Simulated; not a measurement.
# Sc3Al (Pm-3m), random displacements

The calculation used an electronic-structure code, DFT PBEsol, scalar-relativistic, plane waves, PAW. Cutoff 420 eV, Γ-centred 12×12×12 k-points, Gaussian smearing of 0.15 eV. No spin polarisation. Energies are free energies at this smearing, counted from the undisturbed cell; pressure is positive in compression.

The undisturbed cell (relaxed at this level; it needn't be the usual structure):

```
Sc Al
1.0
     4.37479    0.00000    0.00000
     0.00000    4.37479    0.00000
     0.00000    0.00000    4.37479
Sc Al
3 1
Direct
  0.50000 0.00000 0.50000
  0.00000 0.50000 0.50000
  0.50000 0.50000 0.00000
  0.00000 0.00000 0.00000
```

The atoms are displaced (Å, in the unstrained cell):

```
atom ux uy uz
 Sc1   0.023   0.029   0.012
 Sc2   0.065   0.069   0.032
 Sc3  -0.048  -0.105  -0.003
 Al4  -0.039   0.008  -0.040
```

The cell is not strained.

Q: What are the energy change, the stress and the forces?

A: ΔE = 24.1 meV/atom; stress (xx, yy, zz, yz, xz, xy; compression positive) (0.23, 0.24, 0.42, 0.17, 0.15, -0.08) GPa.
```tsv
atom	Fx (eV/Å)	Fy	Fz
Sc1	-0.01	-0.30	-0.11
Sc2	-0.62	-0.34	-0.23
Sc3	0.40	0.69	0.09
Al4	0.23	-0.04	0.24
```

Cost: 1 run of about 2.8 core-minutes, on Arm Neoverse V2 (shared hosts).